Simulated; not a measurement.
Crystal: YN.

```
CELL_PARAMETERS angstrom
0.00000 2.64799 2.64799
2.64799 0.00000 2.64799
2.64799 2.64799 0.00000
ATOMIC_POSITIONS crystal
Y 0.00000 0.00000 0.00000
N 0.25000 0.25000 0.25000
```

The cell comes from a database or a generator and needn't be the stable form of this composition.

Program: an electronic-structure code. Alike in all runs: task band structure; potentials or basis built-in PAW; no spin polarisation; cell as given; k mesh 9 × 9 × 9; cutoff (eV) 420; smearing fermi-dirac 0.05 eV.

Order these runs on this cell by their pressure, lowest first.
A. level PBEsol
B. level PBE
C. level LDA

C (-7.1 GPa), A (-4.4 GPa), B (-1.1 GPa).

Caveats: the PAW data sets come from PBE, with cores solved anew for the run's functional, which leaves a small shift of forces and pressure (some runs).

Cost: 3 timed runs behind this (inputs of 2 atoms) needed 2.6 to 3.5 s of wall time each, on 2 threads of Arm Neoverse V1. The hosts were shared, and the program was a development build.
